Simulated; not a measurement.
HgTe: moving Te off its site

HgTe, P3_121, a = 4.655 Å, c = 10.423 Å (as given, not relaxed at this level: -3.2 GPa, forces to 0.12 eV/Å). This isn't the usual stable structure of the compound. The program: LDA, PAW, 420 eV, Γ-centred 12×12×4 mesh on 6 atoms, Gaussian smearing 0.05 eV; no spin polarisation.

```yaml
crystal:
  lattice:
    - [4.65544, 0.00000, 0.00000]
    - [-2.32772, 4.03173, 0.00000]
    - [0.00000, 0.00000, 10.42319]
  atoms:
    - { symbol: Hg, position: [0.31614, 0.31614, 0.00000] }
    - { symbol: Hg, position: [0.00000, 0.68386, 0.66667] }
    - { symbol: Hg, position: [0.68386, 0.00000, 0.33333] }
    - { symbol: Te, position: [0.48557, 0.48557, 0.50000] }
    - { symbol: Te, position: [0.00000, 0.51443, 0.16667] }
    - { symbol: Te, position: [0.51443, 0.00000, 0.83333] }
```

Atom 4 (Te) moves by x along the unit vector (1.000, 0.000, 0.000), with its periodic images; all else is held. y is the free energy of the cell over the start, F the force along the path summed over the moved atoms.

```tsv
x (Å)	y (meV)	F (eV/Å)
-0.1000	?	?
-0.0750	12.88	0.28
-0.0500	6.82	0.21
-0.0250	2.49	0.14
0.0000	0.00	0.06
0.0250	-0.53	-0.02
0.0500	1.00	-0.10
0.0750	4.73	-0.19
0.0875	7.46	-0.24
0.1000	10.78	-0.29
```

Problem. Fit y = c1 x + c2 x² + c3 x³ to the energies of the other rows, give the force constant, and predict energy and force of the missing row.

Solution. Least squares on the rows shown. y = −61.356 x + 1565.5 x² + 1257.6 x³. The force constant is 2 c2 = 3.13 eV/Å², for the cell as given, at -3.2 GPa (for all images moving together, not for a lone atom). The force −dy/dx at the missing row is 0.34 eV/Å (computed 0.34). At x = -0.1000 the fit asked for gives 20.53 meV. The run gave 20.57 meV, so the fit is 0.04 meV too low, a small miss on the scale of the series.

Spin–orbit coupling is left out, which can shift energies with elements as heavy as these.

Timing: 10 of the runs behind this (LDA single point; inputs of 6 atoms) took 31 s to 3 min of wall time each (median 2 min), on 2 threads of Intel Xeon at 2.7 GHz. Launch command: `dft run input.yaml --threads 2 --pin off --max-ram 5120MiB --backend cpu --events-out ev --progress --plain --runs-dir out`. The hosts were shared, and the program was a development build.
